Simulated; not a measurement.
A run of the program:

File input.yaml:

```yaml
crystal:
  lattice:
    - [1.53, -6.255, 0.0]
    - [1.53, 6.255, 0.0]
    - [0.0, 0.0, 3.87]
  atoms:
    - { symbol: Fe, spin: 3.0, position_ang: [1.53, 2.18925, 2.9025] }
    - { symbol: Fe, spin: -3.0, position_ang: [1.53, -2.18925, 0.9675] }
    - { symbol: O, position_ang: [1.53, -5.31675, 2.9025] }
    - { symbol: O, position_ang: [1.53, 5.31675, 0.9675] }
    - { symbol: O, position_ang: [1.53, -2.57706, 2.9025] }
    - { symbol: O, position_ang: [1.53, 2.57706, 0.9675] }
    - { symbol: H, position_ang: [0.0, 0.0, 1.935] }
    - { symbol: H, position_ang: [0.0, 0.0, 0.0] }
hamiltonian:
  xc: revpbe
  pseudopotentials: { kind: paw, level: accurate }
  hubbard:
    sites: [{ species: Fe, l: d, u_eff: 3.5 }]
    projectors: ortho-atomic
magnetization:
  spin_polarized: true
kpoints:
  mp_grid: { grid: [9, 9, 7] }
  band_path:
    path:
      - [[0.0, 0.0, 0.0], [0.2649578179, 0.2649578179, 0.0], [0.0, 0.5, 0.0], [0.0, 0.5, 0.5], [0.2649578179, 0.2649578179, 0.5], [0.0, 0.0, 0.5], [0.0, 0.0, 0.0], [-0.5, 0.5, 0.0], [-0.2649578179, 0.7350421821, 0.0], [-0.2649578179, 0.7350421821, 0.5], [-0.5, 0.5, 0.5], [-0.5, 0.5, 0.0]]
      - [[0.0, 0.0, 0.5], [-0.5, 0.5, 0.5]]
    npoints: 10
scf:
  occupations: { method: fermi_dirac, width: 0.025 }
  n_extra_bands: 20
output:
  forces: true
  stress: true
  eigenvalues: true
  fatbands: true
  write_density: true
  write_potential: true
  elf: true
  volumetric_format: npy
```

Potentials or basis: built-in PAW earlier set.

The run is started by

```bash
$ dft run input.yaml --threads 4 --pin off --max-ram 10240MiB --backend cpu --events-out ev --progress --plain --runs-dir out
```

Hardware: 4 threads of Arm Neoverse V1, on a shared host.

Estimate the wall time of this run.

Run time: 4.4 min on 4 threads of Arm Neoverse V1, with other jobs on the host, peak memory 2.4 GiB. Counts: scf iterations 19, plane waves 5305, k points 100, bands 49.
